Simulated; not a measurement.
**CuCl2: the effect of functional**

CuCl2:

```xyz
3
Lattice="-2.2845 2.2845 6.9502 2.2845 -2.2845 6.9502 2.2845 2.2845 -6.9502" Properties=species:S:1:pos:R:3 pbc="T T T"
Cu    0.0000    0.0000    0.0000
Cl    2.2845    0.0000    0.0000
Cl    0.0000    2.2845    0.0000
```

Measurements of this composition are mostly on another form, of space group No. 12.

The cell isn't the ideal one: volume scaled by 1.04.

Alike in all runs:

* Program: an electronic-structure code
* Task: single point
* Potentials or basis: all-electron LAPW, scalar-relativistic
* Cutoff: 278 eV (chosen from the basis error)
* Basis error allowed: 0.002 eV/atom
* k mesh: 8 × 8 × 8
* Occupations: fermi-dirac, width 0.05 eV
* Spin: no spin polarisation

```csv
functional,pressure (GPa)
LDA,?
PBEsol,-1.6
r2SCAN,-1.1
```

What does the run with functional LDA give?

Pressure -2.6 GPa.

Caveats: an odd number of electrons without spin polarisation forces a metal; a magnetic or distorted state may lie lower; the run has no spin polarisation.

Wall times with 3 atoms in the input: LDA single point, 42 s; r2SCAN single point, 51 s; PBEsol single point, 53 s. They ran on 2 threads of AMD EPYC 7R43 (Zen 3). The times give a sense of scale, and aren't a controlled comparison. The hosts were shared, and the program was a development build.
